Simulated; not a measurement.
SrGaSnH, DFT, LDA, all-electron LAPW, scalar-relativistic, run on 1 thread of Arm Neoverse V1 on a shared host.

The cell comes from COD entry 4124022, which wasn't checked; take it as a given geometry. The listed cell was then made from it by scaling, straining or moving an atom.

Command: `dft run input.yaml --threads 1 --pin off --max-ram 4096MiB --backend cpu --events-out ev --progress --plain --runs-dir out`

```yaml
crystal:
  lattice:
    - [4.4829020427, 0.0, 0.0]
    - [-2.2414510213, 3.8823070516, 0.0]
    - [0.0, 0.0, 5.295024]
  atoms:
    - { symbol: Sr, position: [0.0, 0.0, 0.0] }
    - { symbol: Ga, position: [0.6666666667, 0.3333333333, 0.6006] }
    - { symbol: Sn, position: [0.3333333333, 0.6666666667, 0.4521] }
    - { symbol: H, position: [0.6666666667, 0.3333333333, 0.9366] }
kpoints:
  mp_grid: { grid: [7, 7, 5] }
  band_path:
    path:
      - [0.0, 0.0, 0.0]
      - [0.5, 0.0, 0.0]
      - [0.3333333333, 0.3333333333, 0.0]
      - [0.0, 0.0, 0.0]
      - [0.0, 0.0, 0.5]
      - [0.5, 0.0, 0.5]
      - [0.3333333333, 0.3333333333, 0.5]
      - [0.0, 0.0, 0.5]
      - [0.5, 0.0, 0.5]
    npoints: 5
scf:
  occupations: { method: fermi_dirac, width: 0.03 }
hamiltonian:
  xc: lda
  pseudopotentials: { kind: all_electron, lapw: { basis_error: 0.001 } }
output:
  forces: true
  stress: true
  eigenvalues: true
```

How large is the problem that the program sets up?

32 irreducible k-points, 1349 plane waves at Γ, 44 bands.

About how long does it take, and how much memory does it use?

120 s of wall time for 9 SCF iterations, with a peak of 0.49 GiB. Times on shared machines scatter by tens of per cent.
